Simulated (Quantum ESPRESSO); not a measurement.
NaTiO2:

```
Ti Na O
1.0
     1.50659    0.86983    5.39905
    -1.50659    0.86983    5.39905
     0.00000   -1.73966    5.39905
Ti Na O
1 1 2
Cartesian
  0.0000 0.0000 8.0986
  0.0000 0.0000 0.0000
  0.0000 0.0000 3.8257
  0.0000 0.0000 12.3714
```

The cell comes from a database or a generator and needn't be the stable form of this composition.

Base run:

| Item | Value |
| --- | --- |
| Program | Quantum ESPRESSO 7.5 |
| Functional | PBEsol |
| Potentials or basis | GBRV 1.5 PBEsol |
| Cutoff | 612 eV |
| Density cutoff | 4898 eV |
| k mesh | 10 × 10 × 10 |
| Occupations | fermi-dirac, width 0.05 eV |
| Spin | no spin polarisation |

Its results: band gap on the k mesh none (metal or under the smearing width); pressure -3.3 GPa; largest force 0.053 eV/Å.

**Question.** The run is repeated on the same cell with these changes: functional from PBEsol to LDA; potentials or basis from GBRV 1.5 PBEsol to GBRV 1.5 LDA. What comes out?

**Answer.** Band gap on the k mesh none (metal or under the smearing width); pressure -8.9 GPa; largest force 0.208 eV/Å.

Caveats: an odd number of electrons without spin polarisation forces a metal; a magnetic or distorted state may lie lower; semilocal functionals often make such compounds metallic where correlation or magnetic order opens a gap, which also shifts bond lengths.

Wall time of the runs with 4 atoms in the input: PBEsol single point, 75 s; LDA band structure, 94 s. They ran on 2 MPI ranks of Arm Neoverse V2. The times give a sense of scale, and aren't a controlled comparison. The hosts were shared, so the times are rough.
